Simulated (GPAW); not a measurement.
The system is BaO.

```xyz
2
Lattice="0.0000 2.7500 2.7500 2.7500 0.0000 2.7500 2.7500 2.7500 0.0000" Properties=species:S:1:pos:R:3 pbc="T T T"
Ba    0.0000    0.0000    0.0000
O     2.7500    2.7500    2.7500
```

Base run:

| Quantity | Value |
| --- | --- |
| Program | GPAW 26.7.0 |
| Functional | PBEsol |
| Potentials or basis | PAW data sets generated in the run's folder for this functional |
| Cutoff | 800 eV |
| Basis | pw |
| k mesh | 8 × 8 × 8 |
| Occupations | fermi-dirac, width 0.05 eV |
| Spin | no spin polarisation |

Its results: band gap on the k mesh 1.82 eV, direct; pressure 0.8 GPa.

The run is repeated on the same cell with these changes: functional from PBEsol to LDA; potentials or basis from PAW data sets generated in the run's folder for this functional to the program's PAW data sets (release 1.2.1) made for this functional. What comes out?

Band gap on the k mesh 1.79 eV, direct; pressure -1.6 GPa.

Caveats: spin-orbit coupling is left out, which moves the levels of the heavy elements.

Wall-clock times with 2 atoms in the input: LDA band structure, 71 s; PBEsol band structure, 76 s. They ran on one thread of Intel Xeon Platinum 8375C (Ice Lake). The times give a sense of scale, and aren't a controlled comparison. The hosts were shared with other jobs, which can slow a run.
